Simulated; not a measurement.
# TiAl2O5: gradients and densities at the nuclei, part 3 of 3

Aim: the electric field gradients, contact densities and, where there is spin, contact fields at the nuclei of TiAl2O5, and how far they depend on positions and on the level of theory. The cell is a computed entry of the Materials Project. Planned: a single point, then r2SCAN, then a check of algorithm.

DFT, PBE, plane-wave PAW, default files, scalar-relativistic, as far as a step names no other. The steps go on from the part before.

### Step 4. Trying other settings (scf.algorithm = direct_min)

input.yaml

```yaml
crystal:
  lattice:
    - [1.796194325, -4.671664295, 0.0]
    - [1.796194325, 4.671664295, 0.0]
    - [0.0, 0.0, 9.666436]
  atoms:
    - { symbol: Ti, position: [0.31546259, 0.68453741, 0.25] }
    - { symbol: Ti, position: [0.68453741, 0.31546259, 0.75] }
    - { symbol: Al, position: [0.35944055, 0.64055945, 0.94419466] }
    - { symbol: Al, position: [0.64055945, 0.35944055, 0.05580534] }
    - { symbol: Al, position: [0.35944055, 0.64055945, 0.55580534] }
    - { symbol: Al, position: [0.64055945, 0.35944055, 0.44419466] }
    - { symbol: O, position: [0.18749833, 0.81250167, 0.06625613] }
    - { symbol: O, position: [0.81250167, 0.18749833, 0.93374387] }
    - { symbol: O, position: [0.81250167, 0.18749833, 0.56625613] }
    - { symbol: O, position: [0.18749833, 0.81250167, 0.43374387] }
    - { symbol: O, position: [0.45563447, 0.54436553, 0.11670872] }
    - { symbol: O, position: [0.54436553, 0.45563447, 0.88329128] }
    - { symbol: O, position: [0.73477262, 0.26522738, 0.25] }
    - { symbol: O, position: [0.26522738, 0.73477262, 0.75] }
    - { symbol: O, position: [0.45563447, 0.54436553, 0.38329128] }
    - { symbol: O, position: [0.54436553, 0.45563447, 0.61670872] }
kpoints:
  mp_grid: { grid: [6, 6, 2] }
scf:
  occupations: { method: fermi_dirac, width: 0.02 }
  algorithm: direct_min
hamiltonian:
  xc: pbe
  pseudopotentials: { kind: paw }
output:
  forces: true
  stress: true
  populations: true
  efg:
    quadrupole_moments_barn: { Ti: 0.247, Al: 0.1466, O: -0.02558 }
    contact_densities: true
```

Started as:

```console
$ dft run input.yaml --threads 1 --pin off --max-ram 2560MiB --backend cpu --events-out ev --progress --plain --runs-dir out
```

The program printed:

```text
Warning: RAYON_NUM_THREADS=1 ignored (pool sized by the plan → 1); use --threads N
Engine: dft, x86_64-unknown-linux-gnu
Pseudopotentials: kind: paw
Pseudopotential: Ti, paw, valence charge 12, recommended cutoff 420 eV (normal), Ti.paw
Pseudopotential: Al, paw, valence charge 3, recommended cutoff 420 eV (normal), Al.paw
Pseudopotential: O, paw, valence charge 6, recommended cutoff 420 eV (normal), O.paw
Functional definition: PBE
  parameter kappa = 0.804
  parameter beta = 0.06672455060314922
  exchange = pbe_x(kappa = kappa, mu = beta*pi^2/3)
  correlation = pbe_c(beta = beta)
Crystal: 16 atoms, lattice volume = 162.226 Å³
Basis set: ecut = 420 eV, 3145 PW (Γ), exchange–correlation on 72×72×144 points (8 copies of the dense FFT grid, shifted against one another)
Bands: 64, of which v1, the nominal top of the filled ones, is band 48 counted from 1 (47 counted from 0)
Symmetry: 8 space group operations
Space group: Cmcm (ITA 63), of the structure as read, at distance tolerance 5.5e-5 Å
k-points: 26 of 72
Non-local potential: Ti, projectors of the file, l = 0: 3, l = 1: 2, l = 2: 3, l = 3: 1
Non-local potential: Al, projectors of the file, l = 0: 2, l = 1: 2, l = 2: 1
Non-local potential: O, projectors of the file, l = 0: 2, l = 1: 2, l = 2: 1
PAW form: soft (Blöchl's): semilocal exchange-correlation on the pseudo side does not see the compensation charge
PAW one-centre angular grid: Ti, 590 points (default); XC on 64 Gauss nodes
PAW one-centre angular grid: Al, 110 points (default); XC on 64 Gauss nodes
PAW one-centre angular grid: O, 110 points (default); XC on 64 Gauss nodes
Initial density: superposition of atomic densities (neutral atoms: chi_scale 0, normalization atom), corrected by the library's trained network
Initial wavefunctions: pseudopotential atomic-orbital guess
Functional: x = pbe(κ = 0.804, μ = 0.2195149727645171), c = pbe(β = 0.06672455060314922)
SCF iter   1: F=—  HF=-12846.840127 eV  |F-HF|=—  |Δ(HF+E_count)|=         —  Δρ=4.28e-3  dr2=1.48e-2  ethr=1.77e-3  ⟨swp⟩=12.7  Hψ=7986  notcnv=0
preconditioner: auto → Resta (q_TF=auto, 2.500 Å⁻¹)  ε∞=5.1  [insulator: Δε(μ)=3.017 eV  Ē_g=12.837 eV  σ=0.020 eV  W_gap=1.00  n_scr=40 (ndim 8)  ℏωp=26.1 eV  f_vac=0.052  D(μ)=0.00/eV (n_scr^D=0)  ε∞_Penn≈5.1]
SCF iter   2: F=—  HF=-12846.847343 eV  |F-HF|=—  |Δ(HF+E_count)|=   7.22e-3  Δρ=1.55e-3  dr2=2.83e-3  ethr=1.54e-5  ⟨swp⟩=6.3  Hψ=5466  notcnv=0  defer=27
SCF iter   3: F=—  HF=-12846.846748 eV  |F-HF|=—  |Δ(HF+E_count)|=   5.96e-4  Δρ=6.24e-4  dr2=4.66e-4  ethr=2.94e-6  ⟨swp⟩=3.5  Hψ=4075  notcnv=0  defer=5
SCF iter   4: F=—  HF=-12846.846648 eV  |F-HF|=—  |Δ(HF+E_count)|=   1.00e-4  Δρ=2.14e-4  dr2=1.12e-4  ethr=4.86e-7  ⟨swp⟩=2.1  Hψ=2968  notcnv=0  defer=3
iter 5 solved again at ethr=3.49e-9 eV; its pass at ethr=1.16e-7 eV (dr2=3.35e-6 eV) is discarded
SCF iter   5: F=—  HF=-12846.846627 eV  |F-HF|=—  |Δ(HF+E_count)|=   2.07e-5  Δρ=5.23e-5  dr2=4.07e-6  ethr=3.49e-9  ⟨swp⟩=3.8  Hψ=6339  notcnv=0
eigensolver tolerance schedule calibrated: the retry pair's looser diagonalisation under-reported the residual by θ = 0.18 (0.12/decade); ethr = c·dr2/N_el runs at the constant in force after the calibration composes with the one it found (an armed cap, an earlier calibration), c = 7.3e-2
SCF iter   6: F=—  HF=-12846.846626 eV  |F-HF|=—  |Δ(HF+E_count)|=   9.99e-7  Δρ=1.14e-5  dr2=1.77e-7  ethr=3.10e-9  ⟨swp⟩=3.0  Hψ=3164  notcnv=0
SCF iter   7: F=-12846.846626 eV  HF=-12846.846626 eV  |F-HF|=7.86e-10  |Δ(HF+E_count)|=   3.86e-8  Δρ=1.17e-6  dr2=9.40e-10  ethr=1.35e-10  ⟨swp⟩=3.1  Hψ=3340  notcnv=0
SCF 1 converged in 7 iterations: F = -12846.846626 eV  dr2 = 9.40e-10
  Residual-converged pass: ⟨swp⟩=3.0  Hψ=3259  notcnv=0  max |occ|·‖R‖ = 6.6e-6 eV (tolerance 6.7e-6 eV)  dr2=1.04e-9  dr2_onsite=1.94e-10  max |Δocc| = 0.0e0
SCF converged after 7 iterations
Stability not checked: this state was not tested for a lower state beside it, because a direct minimisation reached the state, and no test of it is asked (direct_minimisation; see scf.lower_state_search)
Free energy (F): -12846.846626 eV
Harris-Foulkes:  -12846.846626 eV  (|F-HF|=7.86e-10)
Internal energy: -12846.846626 eV  (E = F + TS)
E sigma→0 (E₀):  -12846.846626 eV
Fermi energy:    8.463084 eV
--- Per-component energies (eV) ---
  E_band       = -454.195985
  E_kinetic    = 2432.574429
  E_local      = -6135.509079  (includes V_loc(G=0)·N_el)
  E_nonlocal   = 521.811088
  E_hartree    = 2379.210185
  E_xc         = -1105.957091
  E_vxc        = -1320.467663  (∫ρ·V_xc dr)
  E_paw        = -5545.034993  (= ΣΔE_a)
  E_vpaw       = -711.052317  (= ΣTr[D̂ρ^β])
  E_aug_tail   = 0.025178  (compensation charges beyond the density's cutoff)
  E_ewald      = -5393.966343
  E_smearing   = -0.000000  (= −TS)
  E_closure    = 0.000000  (closes the sum)
  Σ components = -12846.846626   (vs F -12846.846626, Δ=0.00e0)
--- Forces (eV/Å), atoms counted from 1 ---
  atom   1  Ti    -0.00000000    -0.05424092     0.00000000
  atom   2  Ti     0.00000000     0.05424092     0.00000000
  atom   3  Al     0.00000000     0.05046743    -0.02748687
  atom   4  Al     0.00000000    -0.05046743     0.02748687
  atom   5  Al     0.00000000     0.05046743     0.02748687
  atom   6  Al     0.00000000    -0.05046743    -0.02748687
  atom   7  O      0.00000000     0.08550970     0.03795544
  atom   8  O     -0.00000000    -0.08550970    -0.03795544
  atom   9  O     -0.00000000    -0.08550970     0.03795544
  atom  10  O      0.00000000     0.08550970    -0.03795544
  atom  11  O     -0.00000000     0.05495275     0.25272104
  atom  12  O      0.00000000    -0.05495275    -0.25272104
  atom  13  O      0.00000000    -0.02111644     0.00000000
  atom  14  O     -0.00000000     0.02111644     0.00000000
  atom  15  O     -0.00000000     0.05495275    -0.25272104
  atom  16  O      0.00000000    -0.05495275     0.25272104
  max |Σ_I F_I| component: 6.94e-18 eV/Å
--- Stress (GPa, compression-positive) ---
        5.766040      -0.000000       0.000000
       -0.000000       6.041934       0.000000
        0.000000       0.000000       5.575174
  P = ⅓ Tr σ = 5.7944 GPa (57.944 kbar)
--- PAW observables at the nuclei: V_zz in 10²¹ V/m², potentials from the cell's mean, atoms counted from 1 ---
  atom   1  Ti V_zz =    +1.996351   η = 0.5127   by run symmetry: allowed   C_q = +11.9231 MHz
            electrostatic potential = -2526.167575 V   contact ρ = 56792.799698 e/Å³
  atom   2  Ti V_zz =    +1.996351   η = 0.5127   by run symmetry: allowed   C_q = +11.9231 MHz
            electrostatic potential = -2526.167575 V   contact ρ = 56792.799698 e/Å³
  atom   3  Al V_zz =    +1.885879   η = 0.6321   by run symmetry: allowed   C_q = +6.6850 MHz
            electrostatic potential = -1229.886717 V   contact ρ = 10078.377115 e/Å³
  atom   4  Al V_zz =    +1.885879   η = 0.6321   by run symmetry: allowed   C_q = +6.6850 MHz
            electrostatic potential = -1229.886717 V   contact ρ = 10078.377115 e/Å³
  atom   5  Al V_zz =    +1.885879   η = 0.6321   by run symmetry: allowed   C_q = +6.6850 MHz
            electrostatic potential = -1229.886717 V   contact ρ = 10078.377115 e/Å³
  atom   6  Al V_zz =    +1.885879   η = 0.6321   by run symmetry: allowed   C_q = +6.6850 MHz
            electrostatic potential = -1229.886717 V   contact ρ = 10078.377115 e/Å³
  atom   7  O  V_zz =    +2.025682   η = 0.3060   by run symmetry: allowed   C_q = -1.2529 MHz
            electrostatic potential = -623.974571 V   contact ρ = 2155.003944 e/Å³
  atom   8  O  V_zz =    +2.025682   η = 0.3060   by run symmetry: allowed   C_q = -1.2529 MHz
            electrostatic potential = -623.974571 V   contact ρ = 2155.003944 e/Å³
  atom   9  O  V_zz =    +2.025682   η = 0.3060   by run symmetry: allowed   C_q = -1.2529 MHz
            electrostatic potential = -623.974571 V   contact ρ = 2155.003944 e/Å³
  atom  10  O  V_zz =    +2.025682   η = 0.3060   by run symmetry: allowed   C_q = -1.2529 MHz
            electrostatic potential = -623.974571 V   contact ρ = 2155.003944 e/Å³
  atom  11  O  V_zz =    +1.508307   η = 0.0842   by run symmetry: allowed   C_q = -0.9329 MHz
            electrostatic potential = -623.911837 V   contact ρ = 2156.039370 e/Å³
  atom  12  O  V_zz =    +1.508307   η = 0.0842   by run symmetry: allowed   C_q = -0.9329 MHz
            electrostatic potential = -623.911837 V   contact ρ = 2156.039370 e/Å³
  atom  13  O  V_zz =    -2.253996   η = 0.5739   by run symmetry: allowed   C_q = +1.3941 MHz
            electrostatic potential = -623.115146 V   contact ρ = 2156.386961 e/Å³
  atom  14  O  V_zz =    -2.253996   η = 0.5739   by run symmetry: allowed   C_q = +1.3941 MHz
            electrostatic potential = -623.115146 V   contact ρ = 2156.386961 e/Å³
  atom  15  O  V_zz =    +1.508307   η = 0.0842   by run symmetry: allowed   C_q = -0.9329 MHz
            electrostatic potential = -623.911837 V   contact ρ = 2156.039370 e/Å³
  atom  16  O  V_zz =    +1.508307   η = 0.0842   by run symmetry: allowed   C_q = -0.9329 MHz
            electrostatic potential = -623.911837 V   contact ρ = 2156.039370 e/Å³
--- Band table (eV; the first three rows and the last of 26) ---
  k-point 0: bands = ["-49.2962", "-49.2962", "-25.6432", "-25.6402", "-25.6057", "-25.6056", "-25.5362", "-25.5361", "-11.7642", "-11.1650", "-10.8007", "-10.1295", "-9.8228", "-9.6538", "-9.4936", "-9.4186", "-9.2502", "-9.0529", "1.3779", "1.8636", "1.9196", "1.9977", "2.0166", "2.2947", "2.3595", "2.3724", "2.7389", "3.3176", "3.5339", "3.5426", "4.1193", "4.1219", "4.2347", "4.7938", "4.8746", "4.9994", "5.0184", "5.3369", "5.4232", "5.4359", "5.6601", "5.6748", "5.9529", "5.9538", "6.0379", "6.4958", "6.6284", "6.9479", "10.2458", "10.2481", "10.3159", "10.5385", "11.9749", "12.1064", "12.3704", "12.4533", "13.0838", "13.1497", "13.4303", "15.5230", "15.5452", "16.0813", "17.3809", "17.6426"]
  k-point 1: bands = ["-49.2962", "-49.2962", "-25.6417", "-25.6417", "-25.6057", "-25.6057", "-25.5362", "-25.5362", "-11.5589", "-11.5589", "-10.3520", "-10.3520", "-9.8027", "-9.8027", "-9.4091", "-9.4091", "-9.1540", "-9.1540", "1.5701", "1.5701", "2.0566", "2.0566", "2.0618", "2.0618", "2.6241", "2.6241", "2.8112", "2.8112", "3.3119", "3.3119", "4.0846", "4.0846", "4.8473", "4.8473", "4.9183", "4.9183", "5.0964", "5.0964", "5.4682", "5.4682", "5.8719", "5.8719", "5.9569", "5.9569", "6.1945", "6.1945", "6.6195", "6.6195", "10.2475", "10.2475", "10.4293", "10.4293", "12.0408", "12.0408", "12.3828", "12.3828", "13.2939", "13.2939", "13.9405", "13.9405", "16.5703", "16.5703", "17.1424", "17.1424"]
  k-point 2: bands = ["-49.2951", "-49.2951", "-25.6414", "-25.6388", "-25.6062", "-25.6060", "-25.5630", "-25.5629", "-11.5873", "-11.0182", "-10.6641", "-10.0831", "-9.8649", "-9.7020", "-9.5155", "-9.4519", "-9.2440", "-9.1167", "1.1064", "1.1085", "1.8790", "2.0630", "2.0953", "2.3137", "2.4281", "2.6294", "2.6514", "3.4243", "3.4617", "3.6664", "3.7886", "4.1200", "4.4385", "4.5979", "4.7434", "4.9689", "4.9959", "5.0742", "5.4444", "5.6720", "5.6960", "5.8406", "5.9727", "6.2401", "6.2468", "6.3539", "6.3741", "6.7981", "10.2729", "10.3515", "10.4185", "10.5299", "11.3373", "11.5008", "12.5065", "12.6739", "13.0499", "13.4391", "13.7439", "15.6708", "15.9794", "16.4198", "17.5986", "17.9338"]
  k-point 25: bands = ["-49.2961", "-49.2961", "-25.6412", "-25.6412", "-25.6077", "-25.6077", "-25.5363", "-25.5363", "-11.1983", "-11.1983", "-10.4810", "-10.4810", "-10.1403", "-10.1403", "-9.4642", "-9.4642", "-9.1200", "-9.1200", "1.9439", "1.9439", "2.0454", "2.0454", "2.4129", "2.4129", "2.8369", "2.8369", "3.2154", "3.2154", "3.3378", "3.3378", "3.8330", "3.8330", "4.3268", "4.3268", "4.8879", "4.8879", "4.9042", "4.9042", "5.6761", "5.6761", "5.7337", "5.7337", "5.9359", "5.9359", "5.9427", "5.9427", "6.3611", "6.3611", "10.0840", "10.0840", "10.5482", "10.5482", "12.0893", "12.0893", "12.4816", "12.4816", "13.0863", "13.0863", "15.6435", "15.6435", "16.0325", "16.0325", "17.2432", "17.2432"]
--- Löwdin populations: 16 sites ---
  site symbol       q [e]
     0     Ti     10.5457
     1     Ti     10.5457
     2     Al      1.7503
     3     Al      1.7503
     4     Al      1.7503
     5     Al      1.7503
     6      O      6.8109
     7      O      6.8109
     8      O      6.8109
     9      O      6.8109
    10      O      6.6875
    11      O      6.6875
    12      O      6.6678
    13      O      6.6678
    14      O      6.6875
    15      O      6.6875
  spilling = 0.006024 (of n_electrons = 96.000000)
```

Run time: 72 s. Hardware: 1 thread of AMD EPYC 7R43 (Zen 3), shared host; peak memory 0.97 GiB.

The run ends with gap on the mesh 3.03 eV, largest force 0.259 eV/Å, pressure 5.8 GPa.

What changed since step 2 (V_zz in 10²¹ V/m²):

```csv
site,atoms,"V_zz, PBE","V_zz, algorithm direct_min","η, PBE","η, algorithm direct_min"
Ti,"1, 2",2.00,2.00,0.51,0.51
Al,"3, 4, 5, …",1.89,1.89,0.63,0.63
O7,"7, 8, 9, …",2.03,2.03,0.31,0.31
O11,"11, 12, 15, …",1.51,1.51,0.08,0.08
O13,"13, 14",-2.25,-2.25,0.57,0.57
```

The sizes of the gradients above 0.15 moved by less than 0.1 % at any site. The free energy stayed within 0.1 meV/atom.

### Step 5. Simulated spectra, from step 2

¹⁷O (I = 5/2, Q = -25.58 mb) at 9.40 T, Larmor frequency 54.3 MHz. Second-order quadrupolar shifts of the central transition; chemical shifts are not computed, so all sites share one zero.

```csv
site,count,C_Q (MHz),η,ν_Q (MHz),δ_QIS (ppm)
O7,4,-1.25,0.31,0.188,-3.3
O11,4,-0.933,0.08,0.140,-1.8
O13,2,1.39,0.57,0.209,-4.4
```

¹⁷O central transition, under fast magic-angle spinning:

kHz, intensity and a bar:
```
     -0.6          0 
     -0.6          1 
     -0.5          1 
     -0.5          1 
     -0.5          2 
     -0.5          3 #
     -0.4          7 ##
     -0.4          8 ##
     -0.4          9 ###
     -0.4         10 ###
     -0.3         15 ####
     -0.3         32 ##########
     -0.3         35 ###########
     -0.2         49 ###############
     -0.2         46 ##############
     -0.2         47 ##############
     -0.2         54 ################
     -0.1        100 ##############################
     -0.1         93 ############################
     -0.1         86 ##########################
     -0.1         90 ###########################
      0.0         89 ###########################
      0.0          7 ##
      0.0          0
```

### Step 6. Outcome

This closing draws on all 3 parts.

| quantity | value |
| --- | --- |
| state (step 2) | gap on the mesh 3.03 eV, largest force 0.259 eV/Å, pressure 5.8 GPa |
| V_zz by site, step 2 (10²¹ V/m²) | Ti 2.00, Al 1.89, O7 2.03, O11 1.51, O13 -2.25 |
| largest C_Q in size, step 2 | 11.9 MHz, ⁴⁹Ti at Ti |
| step 3 (functional r2SCAN) against step 2 | 5 % in the median, 8 % at the site that moves most (small gradients counted from 0.15; O7, 2.03 to 1.87) |
| step 4 (scf.algorithm = direct_min) against step 2 | less than 0.1 % at any site |

What this shows: The largest gradient sits at O13 (2 Ti at 1.95 Å, 2 Al at 2.07 Å). The atoms are not relaxed at this level (largest force 0.26 eV/Å). Between PBE and r2SCAN the gradients differ by up to 8 %. At 9.40 T the ¹⁷O line of the largest coupling listed spans about 0.55 kHz under magic-angle spinning and 1.7 kHz static, from the quadrupolar part alone (no shift anisotropy). At this cell the PBE pressure is 6 GPa, so with PBE the cell would grow if it were relaxed.

These are semilocal Kohn-Sham gaps, which aren't the measured quantity. Such gaps usually fall short of the measured ones.
